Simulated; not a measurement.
NaLi3H8N4: N-14 nuclear quadrupole resonance

Cell: a computed structure from the Materials Project (it need not be an observed phase), taken as it stands.

Space group I-4 (No. 82); a = 5.1168, c = 11.6941 Å.

```
site  Wyckoff  site symmetry       x       y       z
  Na       2d           -4..  0.5000  0.0000  0.2500
 Li2       2a           -4..  0.0000  0.0000  0.0000
 Li3       4f            2..  0.5000  0.0000  0.0102
  H5       8g              1  0.1678  0.9129  0.6081
  H9       8g              1  0.8920  0.2425  0.1679
   N       8g              1  0.2642  0.7376  0.6000
```

One atom of each set is listed; the run and its k-mesh use a cell of 16 atoms with edges of 6.88, 6.88, 6.88 Å.

Computed with an electronic-structure code: DFT, r2SCAN, plane waves and PAW, scalar-relativistic, 500 eV cutoff, Γ-centred 8×8×8 k-points, Fermi–Dirac smearing 0.02 eV.

N-14: I = 1, Q = 20.44 mb (year-2017 value). Static lattice, zero field.

(1) The simulated lines lie at 1.53, 2.04, 3.58 MHz. What are |C_Q|, η and |V_zz| at N?

Results:

(1) For I = 1 the lines are ν± = (3/4)|C_Q|(1 ± η/3) and ν₀ = |C_Q|η/2. Here |C_Q| = 3.75 MHz, η = 0.82 and |V_zz| = 7.58 × 10²¹ V/m². The calculation gives V_zz negative; the lines don't show the sign. The site has 2 H at 1.03 Å, 3 Li at 2.07–2.22 Å; also 1 Na at 2.53 Å.

The largest force is 0.3 eV/Å, so the atoms aren't at the calculated equilibrium and relaxing them would move these values.

The run behind this (16 atoms in its input) took 41 s (wall time) on one thread of AMD EPYC 9R45 (Zen 5). The command was `dft run input.yaml --threads 1 --pin off --max-ram 2560MiB --backend cpu --events-out ev --progress --plain --runs-dir out`. The host was shared, so the time is rough. The program was a development build.
